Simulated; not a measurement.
A plane-wave DFT run (scalar-relativistic PAW potentials unless the input names others): input and command.

```yaml
crystal:
  lattice:
    - [2.9803117607, 0.0, 0.0]
    - [-1.4901558804, 2.5810256959, 0.0]
    - [0.0, 0.0, 9.3914416748]
  atoms:
    - { symbol: Ag, position: [0.0, 0.0, 0.0] }
    - { symbol: Ag, position: [0.3333333333, 0.6666666667, 0.25] }
    - { symbol: Ag, position: [0.0, 0.0, 0.5] }
    - { symbol: Ag, position: [0.6666666667, 0.3333333333, 0.75] }
basis:
  ecutwfc: 420
kpoints:
  mp_grid: { grid: [18, 18, 6] }
hamiltonian:
  xc: pbe
scf:
  occupations: { method: gaussian, width: 0.1 }
  max_iter: 50
output:
  forces: true
  eigenvalues: true
  stress: true
relax:
  adjacent_minimum: "off"
  f_tol: 0.01
  max_steps: 60
  cell: { stress_tol: 0.1 }
  max_displacement: 2.0
```

```bash
dft run input.yaml --threads 1 --pin off --max-ram 2560MiB --backend cpu --events-out ev --progress --plain --runs-dir out
```

Abridged log:
```
Basis set: ecut = 420 eV, 1375 PW (Γ), exchange–correlation on 40×40×128 points (8 copies of the dense FFT grid, shifted against one another)
Bands: 46, of which v1, the nominal top of the filled ones, is band 38 counted from 1 (37 counted from 0)
Symmetry: 24 space group operations
k-points: 148 of 1944
SCF iter   1: F=—  HF=-30362.189716 eV  |F-HF|=—  |Δ(HF+E_count)|=         —  Δρ=1.05e-3  dr2=3.13e-4  ethr=1.77e-3  ⟨swp⟩=5.5  Hψ=21600  notcnv=0  defer=148
SCF iter   2: F=—  HF=-30362.191411 eV  |F-HF|=—  |Δ(HF+E_count)|=   1.69e-3  Δρ=6.10e-4  dr2=1.01e-4  ethr=4.12e-7  ⟨swp⟩=2.7  Hψ=13978  notcnv=0  defer=175
SCF iter   3: F=—  HF=-30362.191597 eV  |F-HF|=—  |Δ(HF+E_count)|=   1.86e-4  Δρ=1.21e-4  dr2=1.33e-5  ethr=1.32e-7  ⟨swp⟩=2.0  Hψ=9561  notcnv=0  defer=175
SCF iter   4: F=—  HF=-30362.191563 eV  |F-HF|=—  |Δ(HF+E_count)|=   3.42e-5  Δρ=3.74e-5  dr2=1.35e-6  ethr=1.75e-8  ⟨swp⟩=2.0  Hψ=9678  notcnv=0  defer=175
SCF iter   5: F=—  HF=-30362.191563 eV  |F-HF|=—  |Δ(HF+E_count)|=   8.47e-8  Δρ=1.15e-5  dr2=2.14e-7  ethr=1.77e-9  ⟨swp⟩=2.3  Hψ=9641  notcnv=0  defer=175
SCF iter   6: F=-30362.191563 eV  HF=-30362.191563 eV  |F-HF|=7.08e-9  |Δ(HF+E_count)|=   4.64e-8  Δρ=4.40e-6  dr2=1.58e-8  ethr=1.32e-10  ⟨swp⟩=8.5  Hψ=27602  notcnv=0
SCF 1 converged in 6 iterations: F = -30362.191563 eV  dr2 = 1.58e-8
relax step   1: F+E_penalty+E_count = -30362.19156291 eV  Δ(F+E_penalty+E_count) = +0.000e0 eV  max|allowed force component| = 6.361e-18 eV/Å  Δτ_max = 0.0000 Å  P = -0.828 GPa  Ω = 72.241 Å³  (6 SCF iters, dr2 threshold 1.00e-7 eV, accepted)
Crystal: 4 atoms, lattice volume = 70.630 Å³
Basis set: ecut = 420 eV, 1387 PW (Γ), exchange–correlation on 40×40×128 points (8 copies of the dense FFT grid, shifted against one another)
Initial density: handed on by an earlier stage of this run
Initial wavefunctions: those handed on with the density
SCF iter   1: F=—  HF=-30362.208718 eV  |F-HF|=—  |Δ(HF+E_count)|=         —  Δρ=2.44e-3  dr2=4.20e-3  ethr=5.66e-6  ⟨swp⟩=2.5  Hψ=32588  notcnv=0
SCF iter   2: F=—  HF=-30362.207741 eV  |F-HF|=—  |Δ(HF+E_count)|=   9.77e-4  Δρ=1.04e-3  dr2=6.18e-4  ethr=5.53e-6  ⟨swp⟩=2.7  Hψ=10518  notcnv=0
   ...
SCF iter   2: F=—  HF=-30362.209995 eV  |F-HF|=—  |Δ(HF+E_count)|=   9.77e-5  Δρ=9.30e-5  dr2=5.89e-6  ethr=3.30e-8  ⟨swp⟩=2.0  Hψ=9852  notcnv=0
SCF iter   3: F=—  HF=-30362.209994 eV  |F-HF|=—  |Δ(HF+E_count)|=   1.24e-6  Δρ=4.02e-5  dr2=7.97e-7  ethr=7.75e-9  ⟨swp⟩=2.0  Hψ=9147  notcnv=0
SCF iter   4: F=-30362.209994 eV  HF=-30362.209994 eV  |F-HF|=6.84e-9  |Δ(HF+E_count)|=   2.15e-8  Δρ=6.50e-6  dr2=1.52e-8  ethr=2.60e-10  ⟨swp⟩=4.9  Hψ=22518  notcnv=0
SCF 4 converged in 4 iterations: F = -30362.209994 eV  dr2 = 1.52e-8
relax step   4: F+E_penalty+E_count = -30362.20999378 eV  Δ(F+E_penalty+E_count) = -2.097e-4 eV  max|allowed force component| = 1.720e-17 eV/Å  Δτ_max = 0.0000 Å  P = -0.007 GPa  Ω = 71.457 Å³  energy of the carried Pulay correction = +3.098e-4 eV  (4 SCF iters, dr2 threshold 1.97e-7 eV, accepted)
Basis set: ecut = 420 eV, 1389 PW (Γ), exchange–correlation on 40×40×144 points (8 copies of the dense FFT grid, shifted against one another)
Initial wavefunctions: pseudopotential atomic-orbital guess (no wavefunctions were taken with the density)
SCF iter   1: F=—  HF=-30362.209619 eV  |F-HF|=—  |Δ(HF+E_count)|=         —  Δρ=8.19e-5  dr2=6.98e-7  ethr=2.29e-9  ⟨swp⟩=4.4  Hψ=43463  notcnv=0
SCF iter   2: F=—  HF=-30362.209617 eV  |F-HF|=—  |Δ(HF+E_count)|=   2.14e-6  Δρ=4.19e-5  dr2=1.80e-7  ethr=9.19e-10  ⟨swp⟩=2.0  Hψ=11861  notcnv=0
SCF iter   3: F=—  HF=-30362.209618 eV  |F-HF|=—  |Δ(HF+E_count)|=   1.18e-6  Δρ=5.86e-6  dr2=4.90e-9  ethr=2.36e-10  ⟨swp⟩=2.2  Hψ=10682  notcnv=0
SCF iter   4: F=—  HF=-30362.209618 eV  |F-HF|=—  |Δ(HF+E_count)|=   1.76e-8  Δρ=1.10e-6  dr2=5.36e-10  ethr=6.45e-12  ⟨swp⟩=2.1  Hψ=11798  notcnv=0
SCF iter   5: F=-30362.209618 eV  HF=-30362.209618 eV  |F-HF|=1.09e-11  |Δ(HF+E_count)|=  4.66e-10  Δρ=2.13e-7  dr2=3.08e-11  ethr=1.00e-12  ⟨swp⟩=4.7  Hψ=23339  notcnv=0
SCF 5 converged in 5 iterations: F = -30362.209618 eV  dr2 = 3.08e-11
SCF converged after 5 iterations
Free energy (F): -30362.209618 eV
Harris-Foulkes:  -30362.209618 eV  (|F-HF|=1.09e-11)
Internal energy: -30362.202834 eV  (E = F + TS)
E sigma→0 (E₀):  -30362.206226 eV
Entropy (-TS):   -0.006785 eV (-1.696 meV/atom)
Fermi energy:    16.316362 eV
--- Forces (eV/Å), atoms counted from 1 ---
  atom   1  Ag     0.00000000     0.00000000     0.00000000
  atom   2  Ag     0.00000000     0.00000000     0.00000000
  atom   3  Ag     0.00000000     0.00000000     0.00000000
  atom   4  Ag     0.00000000     0.00000000     0.00000000
--- Stress (GPa, compression-positive) ---
       -0.000466       0.000000       0.000000
        0.000000      -0.000466       0.000000
        0.000000       0.000000      -0.016687
  P = ⅓ Tr σ = -0.0059 GPa (-0.059 kbar)
--- Relaxed structure (4 steps of the walk, 4 accepted, 1 SCFs on fresh bases) ---
  F+E_penalty+E_count = -30362.20961837 eV   max|allowed force component| = 1.662e-17 eV/Å   (the final SCF, on the basis selected at the relaxed cell)
  cell:  # Å, volume = 71.4575 Å³
    - [2.93360275, 0.0, 0.0]
    - [-1.46680137, 2.54057451, 0.0]
    - [0.0, 0.0, 9.58769888]
  atoms:
    - { symbol: Ag, position: [0.0, 0.0, 0.0] }
    - { symbol: Ag, position: [0.33333333, 0.66666666, 0.24999999] }
    - { symbol: Ag, position: [0.0, 0.0, 0.49999999] }
    - { symbol: Ag, position: [0.66666666, 0.33333333, 0.74999999] }
```

One setting here is unusual or wrong in general: relaxation steps far too long (relax.max_displacement: not typed → 2.0). For this cell it did little harm to the result: the run converged in 25 SCF iterations over all its steps (reference: 25) with an energy at zero smearing within 0.01 meV/atom of the reference's, a relaxed volume of 17.86 Å³/atom, pressure -0.01 GPa, largest force 0.000 eV/Å, no gap on the mesh. A reference run from the same start on usual settings converged, and the end of its own relaxation has a relaxed volume of 17.86 Å³/atom, pressure -0.01 GPa, largest force 0.000 eV/Å, no gap on the mesh.

It took 110 s on 1 thread of Intel(R) Xeon(R) Platinum 8259CL CPU @ 2.50GHz (Skylake/Cascade Lake) (shared host), peak memory 0.71 GiB.